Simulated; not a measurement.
# LaC2 (I4/mmm): single point with PBE

Aim: the single point of LaC2 with PBE.

All numbers are computed with an electronic-structure code; they aren't measurements. Logs are shortened: lines on timing, memory, paths and dates and some standing lists are left out, and cuts for length are marked.

**1. The crystal as given**

It takes space group I4/mmm (No. 139, tetragonal). Conventional cell: a = 3.934 Å, b = 3.934 Å, c = 6.572 Å, α = 90.00°, β = 90.00°, γ = 90.00°. La (site symmetry 4/mmm) is surrounded by 10 C at 2.65 to 2.85 Å. C (site symmetry 4mm) is surrounded by 1 C at 1.27 Å.

**2. Single point, PBE**

Input file input.yaml:

```yaml
crystal:
  lattice:
    - [-1.967, 1.967, 3.286]
    - [1.967, -1.967, 3.286]
    - [1.967, 1.967, -3.286]
  atoms:
    - { symbol: La, position: [0.0, 0.0, 0.0] }
    - { symbol: C, position: [0.597, 0.597, 0.0] }
    - { symbol: C, position: [0.403, 0.403, 0.0] }
hamiltonian:
  xc: pbe
  pseudopotentials: { kind: paw }
kpoints:
  mp_grid: { grid: [10, 10, 10] }
scf:
  occupations: { method: gaussian, width: 0.03 }
output:
  forces: true
  stress: true
  eigenvalues: true
```

Potentials or basis: built-in PAW.

Started as:

```console
dft run input.yaml --threads 2 --pin off --max-ram 5632MiB --backend cpu --events-out ev --progress --plain --runs-dir out
```

The log of the run:

```text
Warning: RAYON_NUM_THREADS=2 ignored (pool sized by the plan → 2); use --threads N
Engine: dft, x86_64-unknown-linux-gnu
Pseudopotentials: kind: paw
Pseudopotential: La, paw, valence charge 11, recommended cutoff 420 eV (normal), La.paw
Pseudopotential: C, paw, valence charge 4, recommended cutoff 420 eV (normal), C.paw
Functional definition: PBE
  parameter kappa = 0.804
  parameter beta = 0.06672455060314922
  exchange = pbe_x(kappa = kappa, mu = beta*pi^2/3)
  correlation = pbe_c(beta = beta)
Crystal: 3 atoms, lattice volume = 50.855 Å³
Basis set: ecut = 420 eV, 1007 PW (Γ), exchange–correlation on 60×60×60 points (8 copies of the dense FFT grid, shifted against one another)
Bands: 14, of which v1, the nominal top of the filled ones, is band 10 counted from 1 (9 counted from 0)
Symmetry: 16 space group operations
Space group: I4/mmm (ITA 139), of the structure as read, at distance tolerance 3.7e-5 Å
k-points: 102 of 1000
Non-local potential: La, projectors of the file, l = 0: 3, l = 1: 2, l = 2: 2, l = 3: 3
Non-local potential: C, projectors of the file, l = 0: 2, l = 1: 2, l = 2: 1
PAW form: soft (Blöchl's): semilocal exchange-correlation on the pseudo side does not see the compensation charge
PAW one-centre angular grid: La, 590 points (default); XC on 64 Gauss nodes
PAW one-centre angular grid: C, 110 points (default); XC on 64 Gauss nodes
Initial density: superposition of atomic densities (neutral atoms: chi_scale 0, normalization atom), corrected by the library's trained network
Initial wavefunctions: pseudopotential atomic-orbital guess
Functional: x = pbe(κ = 0.804, μ = 0.2195149727645171), c = pbe(β = 0.06672455060314922)
SCF iter   1: F=—  HF=-6752.450566 eV  |F-HF|=—  |Δ(HF+E_count)|=         —  Δρ=2.66e-3  dr2=6.35e-3  ethr=1.77e-3  ⟨swp⟩=4.4  Hψ=6850  notcnv=0
preconditioner: auto → Kerker (q_TF=auto, 2.315 Å⁻¹)  [metal: Δε(μ)=0.012 eV  Ē_g=11.378 eV  σ=0.030 eV  W_gap=0.23  n_scr=14 (ndim 8)  ℏωp=21.5 eV  f_vac=0.000  D(μ)=1.82/eV (n_scr^D=14)]
SCF iter   2: F=—  HF=-6752.450821 eV  |F-HF|=—  |Δ(HF+E_count)|=   2.55e-4  Δρ=1.25e-3  dr2=1.17e-3  ethr=3.34e-5  ⟨swp⟩=2.7  Hψ=3389  notcnv=0  defer=41
SCF iter   3: F=—  HF=-6752.451487 eV  |F-HF|=—  |Δ(HF+E_count)|=   6.67e-4  Δρ=4.68e-4  dr2=1.24e-4  ethr=6.14e-6  ⟨swp⟩=2.0  Hψ=2135  notcnv=0  defer=41
SCF iter   4: F=—  HF=-6752.451523 eV  |F-HF|=—  |Δ(HF+E_count)|=   3.55e-5  Δρ=8.23e-5  dr2=3.82e-6  ethr=6.52e-7  ⟨swp⟩=2.5  Hψ=2522  notcnv=0  defer=41
SCF iter   5: F=—  HF=-6752.451524 eV  |F-HF|=—  |Δ(HF+E_count)|=   7.23e-7  Δρ=2.44e-5  dr2=3.95e-7  ethr=2.01e-8  ⟨swp⟩=2.5  Hψ=2255  notcnv=0  defer=41
SCF iter   6: F=-6752.451524 eV  HF=-6752.451524 eV  |F-HF|=8.62e-9  |Δ(HF+E_count)|=   1.77e-7  Δρ=5.98e-6  dr2=2.33e-8  ethr=5.26e-10  ⟨swp⟩=7.0  Hψ=7009  notcnv=0
SCF 1 converged in 6 iterations: F = -6752.451524 eV  dr2 = 2.33e-8
SCF converged after 6 iterations
Free energy (F): -6752.451524 eV
Harris-Foulkes:  -6752.451524 eV  (|F-HF|=8.62e-9)
Internal energy: -6752.450672 eV  (E = F + TS)
E sigma→0 (E₀):  -6752.451098 eV
Entropy (-TS):   -0.000852 eV (-0.284 meV/atom)
Fermi energy:    10.495850 eV
--- Per-component energies (eV) ---
  E_band       = -27.954017
  E_kinetic    = 366.333093
  E_local      = -515.260072  (includes V_loc(G=0)·N_el)
  E_nonlocal   = 152.025573
  E_hartree    = 155.458547
  E_xc         = -234.569486
  E_vxc        = -265.280313  (∫ρ·V_xc dr)
  E_paw        = -5614.688070  (= ΣΔE_a)
  E_vpaw       = -76.688481  (= ΣTr[D̂ρ^β])
  E_aug_tail   = 0.000013  (compensation charges beyond the density's cutoff)
  E_ewald      = -1061.750269
  E_smearing   = -0.000852  (= −TS)
  E_closure    = 0.000000  (closes the sum)
  Σ components = -6752.451524   (vs F -6752.451524, Δ=0.00e0)
--- Forces (eV/Å), atoms counted from 1 ---
  atom   1  La     0.00000000     0.00000000     0.00000000
  atom   2  C     -0.00000000    -0.00000000     1.26502651
  atom   3  C      0.00000000     0.00000000    -1.26502651
  max |Σ_I F_I| component: 2.08e-17 eV/Å
--- Stress (GPa, compression-positive) ---
        0.882933      -0.000000       0.000000
       -0.000000       0.882933       0.000000
        0.000000       0.000000       4.912269
  P = ⅓ Tr σ = 2.2260 GPa (22.260 kbar)
--- Band table (eV; the first three rows and the last of 102) ---
  k-point 0: bands = ["-22.0599", "-5.5926", "-5.5926", "-5.4396", "-4.4162", "5.5079", "5.6513", "7.1746", "7.1746", "10.4334", "10.4334", "11.0328", "12.3084", "12.9043"]
  k-point 1: bands = ["-22.0483", "-5.9172", "-5.6380", "-5.4595", "-4.0396", "5.4287", "5.6649", "6.7176", "7.1325", "10.0912", "10.8339", "11.3850", "12.4740", "12.8802"]
  k-point 2: bands = ["-22.0182", "-6.3166", "-5.7549", "-5.5123", "-3.6203", "5.3062", "5.5529", "6.3789", "7.0945", "9.4320", "11.7275", "12.0919", "12.7033", "12.7372"]
  k-point 101: bands = ["-21.9988", "-6.1528", "-5.7491", "-5.7491", "-4.3374", "5.0231", "7.0017", "7.0017", "7.7327", "9.7878", "12.7024", "12.7185", "12.7553", "12.7553"]
```

It took 2.4 s on 2 threads of Intel Xeon Platinum 8375C at 2.90GHz (Ice Lake), shared host; peak memory 0.41 GiB.

Results:

```yaml
Free_energy: -6752.4515 eV
Pressure: 2.2 GPa
Largest_force: 1.265 eV/Å
Band_gap_on_the_k_mesh: none (metal or under the smearing width)
```

Forces in eV/Å, atoms in the order of the input:
```
La   0.000  0.000  0.000
C    0.000  0.000  1.265
C    0.000  0.000 -1.265
```

Stress tensor (GPa, compression positive):
```
0.88 0.00 0.00
0.00 0.88 0.00
0.00 0.00 4.91
```

Levels at points of the mesh, in eV from the Fermi level:
| k point | band 7 | band 8 | band 9 | band 10 | band 11 | band 12 | band 13 | band 14 |
| --- | --- | --- | --- | --- | --- | --- | --- | --- |
| (0.00, 0.00, 0.00) | -4.84 | -3.32 | -3.32 | -0.06 | -0.06 | 0.54 | 1.81 | 2.41 |
| (0.00, 0.00, -0.50) | -3.66 | -3.53 | -3.20 | -2.21 | 2.06 | 2.11 | 2.16 | 2.32 |
| (0.00, -0.50, 0.00) | -5.01 | -4.66 | -2.34 | 1.04 | 1.47 | 1.94 | 2.33 | 2.37 |
| (-0.50, -0.50, -0.50) | -3.49 | -3.49 | -2.76 | -0.71 | 2.21 | 2.22 | 2.26 | 2.26 |

Caveat: forces of over 1 eV/Å show positions far from the minimum, so gaps and moduli don't describe the material at rest.
